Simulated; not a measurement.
# Structures of ZrS$_{2}$: which is lowest?

Plane-wave DFT with scalar-relativistic PAW potentials, cutoff 500 eV, Γ-centred meshes chosen by cell and gap, Gaussian smearing with energies taken to zero width. Every cell was relaxed (cell and atoms) in a run of its own, within the symmetry of its start. Functional: r2SCAN.

Relaxed structures (starts from databases or built by putting these elements on another compound's sites):
A. Fm-3m, 3 atoms in the computed cell, a = 6.255 Å; sites (symmetry × multiplicity) Zr m-3m × 4, S -43m × 8; start: built
B. P-3m1, 3 atoms in the computed cell, a = 3.691 Å, c = 6.096 Å; sites (symmetry × multiplicity) Zr -3m. × 1, S 3m. × 2; start: database

Problem. Rank them by energy. Could pressure change the order?

Solution.
| structure | group | E − E(lowest) (meV/atom) | V (Å³/atom) | gap on mesh (eV) |
| --- | --- | --- | --- | --- |
| B | P-3m1 | 0.0 | 23.98 | 1.37 |
| A | Fm-3m | 293 | 20.40 | 0.13 |

B is lowest, 293 meV/atom under A. A is denser by 3.58 Å³/atom, so pressure favours it: ΔE/ΔV, with ΔE in eV and 1 eV/Å³ = 160.2 GPa, gives about 13 GPa for equal enthalpy if both cells were rigid, a rough figure since the two compress differently. Without a dispersion term the weakly bound lowest cell is too large, so ΔV and this pressure are artefacts in part: a slight pressure closes the gap between layers first. Other structures may lie lower than all of these, and vibrations aren't counted.

Run times: of two timed runs behind this (r2SCAN cell relaxation; inputs of 3 atoms), the shorter took 10 s of wall time and the longer 58 s, on one thread of Arm Neoverse V2 or Intel Xeon Platinum 8488C (Sapphire Rapids). Launch command: `dft run input.yaml --threads 1 --pin off --max-ram 2560MiB --backend cpu --events-out ev --progress --plain --runs-dir out`. The hosts were shared, and the program was a development build.
